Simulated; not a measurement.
# TaN across functionals

```yaml
crystal:
  lattice:
    - [2.93994, 0.00000, 0.00000]
    - [-1.46997, 2.54606, 0.00000]
    - [0.00000, 0.00000, 2.89018]
  atoms:
    - { symbol: Ta, position: [0.00000, 0.00000, 0.50000] }
    - { symbol: N, position: [0.66667, 0.33333, 0.00000] }
```

Atoms are numbered in the order listed.

Structure from Materials Project entry mp-1459 (possibly hypothetical), not relaxed further.

No spin–orbit coupling, which matters for the heavy atoms here.

One fixed cell is solved with several functionals by LAPW (all electrons), scalar-relativistically. A positive pressure means that the functional wants a larger cell.

Sampling and basis: a Γ-centred 13×13×11 k mesh, Fermi–Dirac smearing of 0.05 eV, basis error target 1 meV/atom, no spin polarisation.

```csv
setting,P (GPa),"lowest level at Γ above −25 eV, from the valence-band top or, without a gap, the Fermi level (eV)"
r²SCAN,-1.53,?
LDA,?,-20.20
PBEsol,-6.10,-20.18
PBE,3.47,-20.24
```

Q: What belongs in the row "r²SCAN", column "lowest level at Γ above −25 eV, from the valence-band top or, without a gap, the Fermi level (eV)"?

A: -20.75.

Q: Fill in "P (GPa)" for the row "LDA".

A: -12.78.

Time and hardware: 4 timed runs behind this (inputs of 2 atoms) took 55 s to 2 min of wall time each, on one thread of Arm Neoverse V1 (where recorded). Some hosts were shared, so the times are rough. The program was a development build.
